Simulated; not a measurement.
# EuNi2Ge2 (I4/mmm): a series of runs, part 2 of 2

The steps go on from the part before.

**5. Single point, PBE, collinear spin, ferrimagnetic start**

The input, input.yaml:

```yaml
crystal:
  lattice:
    - [-2.0531495496, 2.0531495496, 5.0246301279]
    - [2.0531495496, -2.0531495496, 5.0246301279]
    - [2.0531495496, 2.0531495496, -5.0246301279]
  atoms:
    - { symbol: Eu, position: [0.0, 0.0, 0.0], spin: 7.0 }
    - { symbol: Ge, position: [0.36472751, 0.36472751, 0.0] }
    - { symbol: Ge, position: [0.63527249, 0.63527249, 0.0] }
    - { symbol: Ni, position: [0.75, 0.25, 0.5], spin: -0.5 }
    - { symbol: Ni, position: [0.25, 0.75, 0.5], spin: 1.0 }
hamiltonian:
  xc: pbe
  pseudopotentials: { kind: paw }
magnetization:
  spin_polarized: true
kpoints:
  mp_grid: { grid: [9, 9, 9] }
scf:
  occupations: { method: fermi_dirac, width: 0.05 }
output:
  forces: true
  stress: true
  eigenvalues: true
  write_density: true
  write_potential: true
  elf: true
  volumetric_format: npy
```

Potentials or basis: built-in PAW.

Run with:

```
$ dft run input.yaml --threads 2 --pin off --max-ram 5632MiB --backend cpu --events-out ev --progress --plain --runs-dir out
```

What it wrote:

```text
Warning: RAYON_NUM_THREADS=2 ignored (pool sized by the plan → 2); use --threads N
Engine: dft, aarch64-unknown-linux-gnu
Pseudopotentials: kind: paw
Pseudopotential: Eu, paw, valence charge 17, recommended cutoff 420 eV (normal), Eu.paw
Pseudopotential: Ge, paw, valence charge 14, recommended cutoff 420 eV (normal), Ge.paw
Pseudopotential: Ni, paw, valence charge 18, recommended cutoff 420 eV (normal), Ni.paw
Functional definition: PBE
  parameter kappa = 0.804
  parameter beta = 0.06672455060314922
  exchange = pbe_x(kappa = kappa, mu = beta*pi^2/3)
  correlation = pbe_c(beta = beta)
Crystal: 5 atoms, lattice volume = 84.724 Å³
Basis set: ecut = 420 eV, 1677 PW (Γ), exchange–correlation on 80×80×80 points (8 copies of the dense FFT grid, shifted against one another)
Bands: 54, of which v1, the nominal top of the filled ones, is band 41 counted from 1 (40 counted from 0)
Symmetry: 8 space group operations
Space group: I-4m2 (ITA 119), of the structure as read, at distance tolerance 4.4e-5 Å
Magnetic group: BNS 119.315 (UNI 975), of the structure as read, at distance tolerance 4.4e-5 Å
k-points: 75 of 729 (time reversal used)
Non-local potential: Eu, projectors of the file, l = 0: 3, l = 1: 2, l = 2: 2, l = 3: 3
Non-local potential: Ge, projectors of the file, l = 0: 2, l = 1: 2, l = 2: 3, l = 3: 1
Non-local potential: Ni, projectors of the file, l = 0: 3, l = 1: 2, l = 2: 3, l = 3: 1
PAW form: soft (Blöchl's): semilocal exchange-correlation on the pseudo side does not see the compensation charge
PAW one-centre angular grid: Eu, 590 points (default); XC on 64 Gauss nodes
PAW one-centre angular grid: Ge, 590 points (default); XC on 64 Gauss nodes
[... 34 lines left out ...]
Free energy (F): -29038.883488 eV
Harris-Foulkes:  -29038.883488 eV  (|F-HF|=4.80e-8)
Internal energy: -29038.838389 eV  (E = F + TS)
E sigma→0 (E₀):  -29038.860938 eV
Entropy (-TS):   -0.045099 eV (-9.020 meV/atom)
Fermi energy:    14.125574 eV
--- Per-component energies (eV) ---
  E_band       = -801.467720
  E_kinetic    = 1152.100967
  E_local      = -14676.152395  (includes V_loc(G=0)·N_el)
  E_nonlocal   = 2574.350482
  E_hartree    = 6303.724282
  E_xc         = -503.613876
  E_vxc        = -558.258776  (∫ρ·V_xc dr)
  E_paw        = -13686.762005  (= ΣΔE_a)
  E_vpaw       = -1900.954192  (= ΣTr[D̂ρ^β])
  E_aug_tail   = 0.001616  (compensation charges beyond the density's cutoff)
  E_ewald      = -10202.487460
  E_smearing   = -0.045099  (= −TS)
  E_closure    = -0.000000  (closes the sum)
  Σ components = -29038.883488   (vs F -29038.883488, Δ=0.00e0)
--- Forces (eV/Å), atoms counted from 1 ---
  atom   1  Eu     0.00000000    -0.00000000    -0.00000000
  atom   2  Ge     0.00000000     0.00000000     0.27871863
  atom   3  Ge    -0.00000000    -0.00000000    -0.27871863
  atom   4  Ni    -0.00000000     0.00000000     0.00000000
  atom   5  Ni     0.00000000    -0.00000000    -0.00000000
  max |Σ_I F_I| component: 1.40e-21 eV/Å
--- Stress (GPa, compression-positive) ---
        2.311694      -0.000000       0.000000
       -0.000000       2.311694       0.000000
        0.000000       0.000000       1.562793
  P = ⅓ Tr σ = 2.0621 GPa (20.621 kbar)
--- Band table (eV; the first three rows and the last of 150) ---
  k-point 0 ↑: bands = ["-89.0116", "-89.0091", "-49.4429", "-49.4429", "-49.4242", "-49.4242", "-49.3980", "-49.3945", "-26.9258", "-10.0640", "-10.0274", "-10.0274", "-9.9952", "-9.9952", "-9.9749", "-9.9744", "-9.9675", "-9.9577", "-9.9436", "-5.6439", "-5.6172", "-5.6172", "3.0135", "6.6690", "9.0023", "11.0875", "11.0875", "11.4390", "11.7141", "11.9452", "11.9452", "12.4518", "12.8046", "12.8538", "12.9715", "12.9715", "13.2731", "13.7174", "13.7174", "13.7924", "13.8542", "13.8555", "13.8717", "13.8717", "14.1322", "16.4959", "16.4959", "17.8230", "17.8325", "18.2803", "18.3721", "19.3360", "20.1317", "20.1317"]
  k-point 1 ↑: bands = ["-89.0115", "-89.0092", "-49.4431", "-49.4405", "-49.4266", "-49.4240", "-49.3977", "-49.3947", "-26.9243", "-10.0641", "-10.0284", "-10.0279", "-9.9959", "-9.9946", "-9.9743", "-9.9734", "-9.9666", "-9.9579", "-9.9444", "-5.6422", "-5.6394", "-5.6342", "3.2272", "6.6073", "9.1816", "10.7854", "11.1317", "11.4196", "11.5279", "11.6189", "12.2120", "12.4566", "12.6841", "12.7174", "12.8113", "12.9326", "13.5122", "13.7278", "13.7427", "13.8121", "13.8274", "13.8656", "13.8730", "13.8775", "14.0354", "15.3006", "16.9953", "17.9381", "18.1143", "18.6724", "19.2033", "20.0044", "20.1718", "20.5919"]
  k-point 2 ↑: bands = ["-89.0111", "-89.0096", "-49.4437", "-49.4345", "-49.4327", "-49.4235", "-49.3972", "-49.3952", "-26.9208", "-10.0643", "-10.0317", "-10.0290", "-9.9975", "-9.9930", "-9.9729", "-9.9707", "-9.9647", "-9.9579", "-9.9464", "-5.6965", "-5.6773", "-5.6277", "3.7788", "6.4963", "9.3406", "10.4127", "10.4854", "11.2599", "11.6247", "11.6529", "12.3763", "12.5065", "12.5361", "12.5838", "12.6446", "12.7805", "13.5970", "13.6874", "13.7806", "13.7820", "13.8339", "13.8727", "13.8964", "13.9057", "13.9065", "14.4294", "17.8405", "18.0833", "18.3242", "19.1549", "19.2328", "19.5246", "19.8855", "21.0998"]
  k-point 74 ↓: bands = ["-88.9824", "-88.9799", "-49.4105", "-49.4104", "-49.3929", "-49.3928", "-49.3769", "-49.3736", "-23.9396", "-10.0717", "-10.0369", "-10.0365", "-9.9898", "-9.9895", "-9.9805", "-9.9708", "-9.9639", "-9.9543", "-9.9510", "-3.5161", "-3.4238", "-3.3853", "4.4372", "4.6796", "9.9870", "11.0671", "11.1214", "11.4700", "11.5312", "11.7035", "11.7459", "12.2482", "12.7694", "13.0370", "13.0464", "13.7205", "15.3981", "15.5043", "16.2550", "17.0984", "17.3756", "17.4383", "17.9529", "18.0173", "18.1839", "18.4019", "18.5552", "18.6474", "18.7319", "18.7749", "19.1406", "19.4967", "19.6237", "20.8951"]
```

rho_z.tsv:

```text
# z_ang	rho[e/angstrom^3]	rho_spin[e/angstrom^3]
# format = dft-planar-average/11
# lattice	-2.053149550	2.053149550	5.024630128
# lattice	2.053149550	-2.053149550	5.024630128
# lattice	2.053149550	2.053149550	-5.024630128
# sites	5
# site	63	0.000000000	0.000000000	0.000000000
# site	32	0.000000000	0.000000000	3.665241670
# site	32	0.000000000	0.000000000	6.384018585
# site	28	0.000000000	2.053149550	2.512315064
# site	28	2.053149550	0.000000000	2.512315064
0.000000	1.827869e0	3.057270e-1
0.145081	1.757557e0	2.960691e-1
0.290163	1.569451e0	2.689686e-1
0.435244	1.319034e0	2.294578e-1
0.580325	1.065649e0	1.842101e-1
0.725407	8.487207e-1	1.397039e-1
[... 32 lines left out ...]
5.513091	1.569451e0	2.689686e-1
5.658172	1.757557e0	2.960691e-1
```

v_z.tsv:

```text
# z_ang	v_es[eV]	v_tot_up[eV]	v_tot_dn[eV]
# format = dft-planar-average/11
# xc	pbe
# density_cutoff_ev	1680
# datasets	Eu=:simpson_from_first_knot:soft	Ge=:simpson_from_first_knot:soft	Ni=:simpson_from_first_knot:soft
# lattice	-2.053149550	2.053149550	5.024630128
# lattice	2.053149550	-2.053149550	5.024630128
# lattice	2.053149550	2.053149550	-5.024630128
# sites	5
# site	63	0.000000000	0.000000000	0.000000000
# site	32	0.000000000	0.000000000	3.665241670
# site	32	0.000000000	0.000000000	6.384018585
# site	28	0.000000000	2.053149550	2.512315064
# site	28	2.053149550	0.000000000	2.512315064
0.000000	3.196491e0	-9.127332e0	-8.939499e0
0.145081	3.286398e0	-9.021737e0	-8.833249e0
0.290163	3.550903e0	-8.706544e0	-8.516607e0
0.435244	3.974467e0	-8.190895e0	-7.999245e0
0.580325	4.533340e0	-7.496824e0	-7.302623e0
0.725407	5.197351e0	-6.659738e0	-6.461480e0
[... 32 lines left out ...]
5.513091	3.550903e0	-8.706544e0	-8.516607e0
5.658172	3.286398e0	-9.021737e0	-8.833249e0
```

Run time: 93 s. Hardware: 2 threads of Arm Neoverse V2, shared host; peak memory 0.76 GiB.

What came out:

| Quantity | Value |
| --- | --- |
| Free energy | -29038.8835 eV |
| Pressure | 2.1 GPa |
| Largest force | 0.279 eV/Å |
| Band gap on the k mesh | none (metal or under the smearing width) |
| Net moment | 6.89 μB per cell |
| Absolute moment | 6.96 μB per cell |
| Site moments | Eu +6.65; Ge -0.01; Ni +0.02 μB |

Forces in eV/Å, atoms in the order of the input:
```
Eu   0.000  0.000  0.000
Ge   0.000  0.000  0.279
Ge   0.000  0.000 -0.279
Ni   0.000  0.000  0.000
Ni   0.000  0.000  0.000
```

Levels at points of the mesh, in eV from the Fermi level:
Spin up:
```
           k point  band 42  band 43  band 44  band 45  band 46  band 47
(0.00, 0.00, 0.00)    -0.27    -0.25    -0.25     0.01     2.37     2.37
```
Spin down:
```tsv
k point	band 34	band 35	band 36	band 37	band 38	band 39	band 40	band 41
(0.00, 0.00, 0.00)	-1.22	-1.04	-1.04	-0.80	0.62	2.08	2.08	3.04
```

Caveat: spin-orbit coupling is left out, which moves the levels of the heavy elements; without U or exact exchange the f levels are misplaced, which can close gaps and shift moments and volumes. The state reached can hang on the start; a lower one may exist.

**6. Single point, PBE, collinear spin, random start**

The input, input.yaml:

```yaml
crystal:
  lattice:
    - [-2.0531495496, 2.0531495496, 5.0246301279]
    - [2.0531495496, -2.0531495496, 5.0246301279]
    - [2.0531495496, 2.0531495496, -5.0246301279]
  atoms:
    - { symbol: Eu, position: [0.0, 0.0, 0.0], spin: -1.71 }
    - { symbol: Ge, position: [0.36472751, 0.36472751, 0.0] }
    - { symbol: Ge, position: [0.63527249, 0.63527249, 0.0] }
    - { symbol: Ni, position: [0.75, 0.25, 0.5], spin: -1.13 }
    - { symbol: Ni, position: [0.25, 0.75, 0.5], spin: 1.11 }
hamiltonian:
  xc: pbe
  pseudopotentials: { kind: paw }
magnetization:
  spin_polarized: true
kpoints:
  mp_grid: { grid: [9, 9, 9] }
scf:
  occupations: { method: fermi_dirac, width: 0.05 }
output:
  forces: true
  stress: true
  eigenvalues: true
```

Potentials or basis: built-in PAW.

Run with:

```
$ dft run input.yaml --threads 2 --pin off --max-ram 5632MiB --backend cpu --events-out ev --progress --plain --runs-dir out
```

Wall time 83 s (2 threads of Arm Neoverse V2, shared host); peak memory 0.74 GiB.

Results (log left out):

* Free energy: -29038.8835 eV
* Pressure: 2.1 GPa
* Largest force: 0.279 eV/Å
* Band gap on the k mesh: none (metal or under the smearing width)
* Net moment: -6.89 μB per cell
* Absolute moment: 6.96 μB per cell
* Site moments: Eu -6.65; Ge +0.01; Ni -0.02 μB

Forces on the atoms (eV/Å):
```
Eu   0.000  0.000  0.000
Ge   0.000  0.000  0.279
Ge   0.000  0.000 -0.279
Ni   0.000  0.000  0.000
Ni   0.000  0.000  0.000
```

Stress tensor (GPa, compression positive):
```
2.31 0.00 0.00
0.00 2.31 0.00
0.00 0.00 1.56
```

Levels at points of the mesh, in eV from the Fermi level:
Spin up:
```
           k point  band 34  band 35  band 36  band 37  band 38  band 39  band 40  band 41
(0.00, 0.00, 0.00)    -1.22    -1.04    -1.04    -0.80     0.62     2.08     2.08     3.04
```
Spin down:
| k point | band 41 | band 42 | band 43 | band 44 | band 45 | band 46 | band 47 | band 48 |
| --- | --- | --- | --- | --- | --- | --- | --- | --- |
| (0.00, 0.00, 0.00) | -0.27 | -0.27 | -0.25 | -0.25 | 0.01 | 2.37 | 2.37 | 3.70 |

Caveat: spin-orbit coupling is left out, which moves the levels of the heavy elements; without U or exact exchange the f levels are misplaced, which can close gaps and shift moments and volumes.

**7. Single point, PBE, non-collinear spin, random start**

The input, input.yaml:

```yaml
crystal:
  lattice:
    - [-2.0531495496, 2.0531495496, 5.0246301279]
    - [2.0531495496, -2.0531495496, 5.0246301279]
    - [2.0531495496, 2.0531495496, -5.0246301279]
  atoms:
    - { symbol: Eu, position: [0.0, 0.0, 0.0], spin: 1.71, spin_axis: [0.155, -1.694, 0.175] }
    - { symbol: Ge, position: [0.36472751, 0.36472751, 0.0] }
    - { symbol: Ge, position: [0.63527249, 0.63527249, 0.0] }
    - { symbol: Ni, position: [0.75, 0.25, 0.5], spin: 1.13, spin_axis: [1.035, 0.423, 0.164] }
    - { symbol: Ni, position: [0.25, 0.75, 0.5], spin: 1.11, spin_axis: [-0.378, 0.528, 0.9] }
hamiltonian:
  xc: pbe
  pseudopotentials: { kind: paw }
magnetization:
  noncollinear: true
  spin_orbit: false
kpoints:
  mp_grid: { grid: [7, 7, 7] }
scf:
  occupations: { method: fermi_dirac, width: 0.05 }
output:
  forces: true
  stress: true
  eigenvalues: true
```

Run with:

```
$ dft run input.yaml --threads 2 --pin off --max-ram 5632MiB --backend cpu --events-out ev --progress --plain --runs-dir out
```

Run time: 2.2 min. Hardware: 2 threads of Arm Neoverse V2, shared host; peak memory 1.1 GiB.

Results (log left out):

```
Free energy            : -29038.8790 eV
Pressure               : 2.1 GPa
Largest force          : 0.276 eV/Å
Band gap on the k mesh : none (metal or under the smearing width)
Net moment             : 6.92 μB per cell
Absolute moment        : 6.98 μB per cell
```

Forces in eV/Å, atoms in the order of the input:
```
Eu   0.000  0.000  0.000
Ge   0.000  0.000  0.276
Ge   0.000  0.000 -0.276
Ni   0.000  0.000  0.000
Ni   0.000  0.000  0.000
```

Stress tensor (GPa, compression positive):
```
2.31 0.00 0.00
0.00 2.31 0.00
0.00 0.00 1.55
```

Levels at points of the mesh, in eV from the Fermi level:
| k point | band 77 | band 78 | band 79 | band 80 | band 81 | band 82 | band 83 | band 84 |
| --- | --- | --- | --- | --- | --- | --- | --- | --- |
| (0.00, 0.00, 0.00) | -0.33 | -0.27 | -0.27 | -0.26 | -0.26 | 0.01 | 0.62 | 2.08 |

Moments on the atoms (μB; x, y, z):
```
Eu   0.58 -6.23  0.65
Ge   0.00  0.00  0.00
Ge   0.00  0.00  0.00
Ni   0.00 -0.04  0.00
Ni   0.00 -0.04  0.00
```

Caveat: spin-orbit coupling is left out, which moves the levels of the heavy elements; without U or exact exchange the f levels are misplaced, which can close gaps and shift moments and volumes. The state reached can hang on the start; a lower one may exist.

**8. The runs side by side**

```csv
spin,k mesh,gap on the mesh (eV),pressure (GPa),moment (μB),largest force (eV/Å)
"collinear, ferromagnetic start",9 × 9 × 9,none,2.1,6.89,0.28
"collinear, antiferromagnetic start",9 × 9 × 9,none,2.1,6.89,0.28
"collinear, ferrimagnetic start",9 × 9 × 9,none,2.1,6.89,0.28
"collinear, random start",9 × 9 × 9,none,2.1,6.89,0.28
"non-collinear, random start",7 × 7 × 7,none,2.1,6.92,0.28
```

Alike in all rows: task single point; level PBE; potentials or basis built-in PAW; cell as given; cutoff (eV) 420; smearing fermi-dirac 0.05 eV.

Every run on the cell as given and a fine mesh finds a metal.

Caveats: spin-orbit coupling is left out, which moves the levels of the heavy elements; without U or exact exchange the f levels are misplaced, which can close gaps and shift moments and volumes.

Absolute energies hang on the potentials; compare differences alone.
